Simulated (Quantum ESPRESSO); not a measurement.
## Cu3Pd under changes of volume

One of the cells (12.561 Å³/atom); the others are scaled copies at fixed shape and fractional positions:

```
CELL_PARAMETERS angstrom
3.69000 0.00000 0.00000
0.00000 3.69000 0.00000
0.00000 0.00000 3.69000
ATOMIC_POSITIONS crystal
Pd 0.00000 0.00000 0.00000
Cu 0.50000 0.50000 0.00000
Cu 0.50000 0.00000 0.50000
Cu 0.00000 0.50000 0.50000
```

```yaml
Program: Quantum ESPRESSO 7.5
Functional: LDA
Potentials_or_basis: GBRV 1.5 LDA
Cutoff: 762 eV
Density_cutoff: 6095 eV
k_mesh: 7 × 7 × 7
Occupations: fermi-dirac, width 0.05 eV
Spin: no spin polarisation
```

| volume (Å³/atom) | energy over the lowest point (meV/atom) | pressure (GPa) |
| --- | --- | --- |
| 11.807 | 0.00 | 0.1 |
| 12.058 | ? | ? |
| 12.310 | 10.51 | -7.3 |
| 12.561 | 23.90 | -10.4 |
| 12.812 | 41.86 | -13.1 |
| 13.063 | 63.79 | -15.5 |
| 13.315 | 89.21 | -17.6 |

Question: What does the run at 12.058 Å³/atom give?

Answer: Energy over the lowest point 2.36 meV/atom; pressure -3.8 GPa.

Worked out: A Birch-Murnaghan fit of order 3 (a polynomial in V^(-2/3)) to the other rows has its minimum at 11.84 Å³/atom with B0 = V·E''(V) = 201 GPa and B' = 5.4. It gives 2.25 meV/atom at 12.058 Å³/atom, against the run's 2.36, and -dE/dV = -3.4 GPa, against -3.8.

Energies are extrapolated to zero smearing.

Cost: 7 timed runs behind this (LDA single point; inputs of 4 atoms) took 33 to 46 s of wall time each (median 40 s), on 2 MPI ranks of AMD EPYC (Zen 3). Launch command: `OMP_NUM_THREADS=1 mpirun -n 2 pw.x -nk 2 -in pw.in > pw.out`. The hosts were shared with other jobs.
